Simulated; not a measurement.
## HfS2: moving Hf off its site

HfS2, P-3m1, a = 3.606 Å, c = 5.770 Å. The program: PBE+D3(BJ), PAW, 420 eV, Γ-centred 6×6×6 mesh on 12 atoms, Gaussian smearing 0.05 eV; no spin polarisation.

```xyz
12
Lattice="-3.6059 0.0000 5.7704 -3.6059 0.0000 -5.7704 3.6059 -6.2455 0.0000" Properties=species:S:1:pos:R:3 pbc="T T T"
Hf   -1.8029   -3.1228    0.0000
Hf    0.0000   -6.2455    0.0000
Hf   -5.4088   -3.1228    0.0000
Hf   -3.6059   -6.2455    0.0000
S    -3.6059   -2.0818   -1.4564
S    -1.8029   -5.2046   -1.4564
S     0.0000   -2.0818   -1.4564
S     1.8029   -5.2046   -1.4564
S    -1.8029   -1.0409    1.4564
S     0.0000   -4.1637    1.4564
S    -5.4088   -1.0409    1.4564
S    -3.6059   -4.1637    1.4564
```

Atom 1 (Hf) moves by x along the unit vector (1.000, 0.000, 0.000), with its periodic images; all else is held. y is the free energy of the cell over the start, F the force along the path summed over the moved atoms. Symmetry makes y even in x.

```
 x (Å) y (meV) F (eV/Å)
-0.200    229.0      2.37
-0.100     55.6      1.12
 0.000      0.0      0.00
 0.050     13.8     -0.55
 0.125     87.4     -1.42
 0.150    126.7     -1.73
 0.175        ?         ?
```

Question: Fit y = c2 x² + c4 x⁴ to the energies of the other rows, give the force constant, and predict energy and force of the missing row.

Answer: Least squares on the rows shown. y = 5508.6 x² + 5412.0 x⁴. The force constant is 2 c2 = 11.0 eV/Å² (for all images moving together, not for a lone atom). The force −dy/dx at the missing row is -2.04 eV/Å (computed -2.04). At x = 0.175 the fit asked for gives 173.8 meV. The run gave 173.8 meV, the same to the digits shown.

Spin–orbit coupling is left out, which can shift energies with elements as heavy as these.

Cost: 7 runs of about 4.6 core-minutes in all, on AMD EPYC 9R45 (Zen 5) (shared hosts).